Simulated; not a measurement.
## Structure search for NbP₂

All numbers below come from DFT PBE, scalar-relativistic, plane waves, PAW. Settings: cutoff 420 eV, Γ-centred meshes spaced at most about 0.3 Å⁻¹, and about 0.25 Å⁻¹ or finer for metals (2π included), Gaussian smearing. No spin polarisation.

Formation energies are uncorrected and refer to the elements' standard structures at the same level. The references include black phosphorus.

These are static total energies at zero pressure. Only the structures computed here compete, so a lower one can exist. The reference form of P is held partly by dispersion forces, which this level lacks.

Invented guesses and database cells were relaxed alike, and ends that match in structure were merged. ΔE counts from the first row. Coordination counts P atoms around Nb (those within 1.25 times the shortest such distance or 1.15 times the sum of covalent radii). The ends were matched against large subsets of the Crystallography Open Database and the Materials Project, so a missing match doesn't prove that a structure is unreported.

```
#                           reached from                type and space group  atoms  Å³/atom  coordination  ΔE (meV/atom)  gap on mesh (eV)       in databases
1               a Materials Project cell                       C2/m (No. 12)      6     16.1          Nb 8              0              0.00  Materials Project
2                  ThSi2 type (I4_1/amd)                  I4_1/amd (No. 141)      6     16.1          Nb 8            445              0.00           no match
3                  fluorite type (Fm-3m)           fluorite, Fm-3m (No. 225)      3     18.3          Nb 8            685              0.00           no match
4  random cell with space group P4_2/nnm                  P4_2/nnm (No. 134)      6     20.2          Nb 4            755              0.00           no match
5                    PrGa2 type (P6/mmm)                    P6/mmm (No. 191)      3     14.9         Nb 12            806              0.00           no match
6         cubic Laves (C15) type (Fd-3m)  cubic Laves (C15), Fd-3m (No. 227)      6     14.8         Nb 12           1051              0.00           no match
```

The lowest: Space group C2/m (No. 12), monoclinic, a = 8.891 Å, b = 3.283 Å, c = 7.567 Å, β = 119.0°. Around Nb lie 8 P at 2.58–2.64 Å, 1 Nb at 2.99 Å and 2 Nb at 3.28 Å; around P on its first site lie 5 Nb at 2.61–2.64 Å and 3 P at 2.79–2.90 Å; P on its second site has 1 P at 2.22 Å, 3 Nb at 2.58 Å and 2 P at 2.81 Å. Its energy over the elements is −0.73 eV/atom. A negative formation energy is needed for stability but isn't enough: competing phases decide. Materials Project cells can be hypothetical, and an observed structure of this formula, if there is one, may be missing.

```yaml
crystal:
  lattice:
    - [4.44543, -1.64168, 0.00000]
    - [4.44543, 1.64168, 0.00000]
    - [-3.66478, 0.00000, 6.62026]
  atoms:
    - { symbol: Nb, position: [0.84041, 0.84041, 0.79963] }
    - { symbol: Nb, position: [0.15959, 0.15959, 0.20036] }
    - { symbol: P, position: [0.59688, 0.59688, 0.89979] }
    - { symbol: P, position: [0.40312, 0.40312, 0.10021] }
    - { symbol: P, position: [0.13391, 0.13391, 0.52597] }
    - { symbol: P, position: [0.86609, 0.86609, 0.47403] }
```

The second: Space group I4_1/amd (No. 141), tetragonal, a = 3.219 Å, c = 18.695 Å. Nb has 8 P at 2.62 Å; around P lie 3 P at 2.61 Å and 4 Nb at 2.62 Å. Counting P atoms around Nb, the first and the second both have Nb 8. The first holds P–P pairs (shortest 2.22 Å); in the second the shortest P–P distance is 2.61 Å, near bonding range too. Cells relaxed within their symmetry can be saddle points. Some types were kept out of the candidates beforehand, so the set may lack a known form.
